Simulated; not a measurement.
# In2Se3: how settings move the results

One table from this session's results is given with a row withheld; the runs are named, their logs left out.

Computed with an electronic-structure code (DFT r2SCAN, scalar-relativistic, plane waves, PAW, unless a step's input says otherwise).

1 further run of the same task is left out (set aside as unsound or not needed). Runs told in other sessions of the task aren't counted.

## The system as given

Symmetry: P-1, No. 2, triclinic system. The conventional cell has a = 3.975 Å, b = 3.976 Å, c = 9.864 Å, α = 89.81°, β = 89.90°, γ = 60.03°. In (site symmetry 1) has 6 Se at 2.65 to 2.96 Å in its first shell of neighbours. Se (site symmetry -1) has 6 In at 2.96 Å in its first shell of neighbours. Around Se (site symmetry 1) lie 3 In at 2.65 Å.

Cell or atoms stand a little off a more symmetric structure (P-3m1 at a tolerance of 0.3 Å), so results at this geometry aren't those of that ideal crystal.

Coordinates:

```cif
data_structure
_symmetry_space_group_name_H-M 'P 1'
_symmetry_Int_Tables_number 1
_cell_length_a 3.9754
_cell_length_b 3.9757
_cell_length_c 9.8641
_cell_angle_alpha 89.810
_cell_angle_beta 89.905
_cell_angle_gamma 60.029
_cell_volume 135.05
loop_
_atom_site_label
_atom_site_type_symbol
_atom_site_fract_x
_atom_site_fract_y
_atom_site_fract_z
_atom_site_occupancy
In1 In 0.33315 0.33417 0.81037 1
In2 In 0.66685 0.66583 0.18963 1
Se1 Se 0.00000 0.00000 0.00000 1
Se2 Se 0.33344 0.33118 0.32365 1
Se3 Se 0.66656 0.66882 0.67635 1
```

Source of the structure: the Materials Project (structure only). It is taken as it stands there.

## The base run, which the others are set against

input.yaml

```yaml
crystal:
  lattice:
    - [3.9754087609, 0.0, 0.0]
    - [1.986098734, 3.4440312671, 0.0]
    - [0.0164400351, 0.028333768, 9.864078364]
  atoms:
    - { symbol: In, position: [0.33315194, 0.33416877, 0.8103707] }
    - { symbol: In, position: [0.66684806, 0.66583123, 0.1896293] }
    - { symbol: Se, position: [0.0, 0.0, 0.0] }
    - { symbol: Se, position: [0.3334388, 0.33118431, 0.32365472] }
    - { symbol: Se, position: [0.6665612, 0.66881569, 0.67634528] }
basis:
  ecutwfc: 500
kpoints:
  mp_grid: { grid: [10, 10, 4] }
hamiltonian:
  xc: r2scan
scf:
  occupations: { method: gaussian, width: 0.02 }
output:
  forces: true
  stress: true
  eigenvalues: true
  populations: true
  write_density: true
  write_potential: true
  elf: true
  volumetric_format: npy
```

Its results, from an earlier run: -5532.2588 eV/atom at zero smearing, pressure -0.06 GPa, largest force 0.020 eV/Å, gap on the mesh 0.54 eV, in 7 SCF cycles and 88 s.

The first run:

input.yaml

```yaml
crystal:
  lattice:
    - [3.9754087609, 0.0, 0.0]
    - [1.986098734, 3.4440312671, 0.0]
    - [0.0164400351, 0.028333768, 9.864078364]
  atoms:
    - { symbol: In, position: [0.33315194, 0.33416877, 0.8103707] }
    - { symbol: In, position: [0.66684806, 0.66583123, 0.1896293] }
    - { symbol: Se, position: [0.0, 0.0, 0.0] }
    - { symbol: Se, position: [0.3334388, 0.33118431, 0.32365472] }
    - { symbol: Se, position: [0.6665612, 0.66881569, 0.67634528] }
basis:
  ecutwfc: 500
kpoints:
  mp_grid: { grid: [1, 1, 1] }
hamiltonian:
  xc: r2scan
scf:
  occupations: { method: gaussian, width: 0.02 }
output:
  forces: true
  stress: true
  eigenvalues: true
```

Launch:

```sh
$ dft run input.yaml --threads 1 --pin off --max-ram 2560MiB --backend cpu --events-out ev --progress --plain --runs-dir out
```

Among the steps run: K-point mesh: 1×1×1; K-point mesh set to 2×2×1; K-point mesh: 4×4×1; K-point mesh set to 4×4×2; K-point mesh set to 6×6×2; K-point mesh set to 8×8×4; K-point mesh: 12×12×4; K-point mesh set to 14×14×6.

One table of the session follows, with a row left open; its other results are not shown here.

```
   mesh  ΔE (meV/atom)  pressure (GPa)  largest change of a force component (eV/Å)  gap on the mesh (eV)
  1×1×1              ?               ?                                           ?                     ?
  2×2×1            503            3.68                                       0.221                 0.552
  4×4×1           44.3            0.31                                       0.102                 0.642
  4×4×2           24.8            0.21                                       0.011                 0.622
  6×6×2           2.75           -0.03                                       0.003                 0.506
  8×8×4           0.38           -0.05                                       0.001                 0.518
10×10×4           0.08           -0.06                                       0.000                 0.542
12×12×4           0.02           -0.06                                       0.000                 0.508
14×14×6           0.00           -0.06                                       0.000                 0.507
```

**Question.** Estimate the row for 1×1×1.

**Answer.** ΔE (meV/atom): 3533; pressure (GPa): 24.38; largest change of a force component (eV/Å): 1.571; gap on the mesh (eV): 1.237. In the column «ΔE (meV/atom)» it is the highest.

Cost: 9 of the runs behind this (r2SCAN single point; inputs of 5 atoms) took 3.4 s to 3.8 min of wall time each (median 16 s), on one thread of Intel Xeon 6975P-C (Granite Rapids) or virtual AMD Turin (Zen 5). The hosts were shared, and the program was a development build.
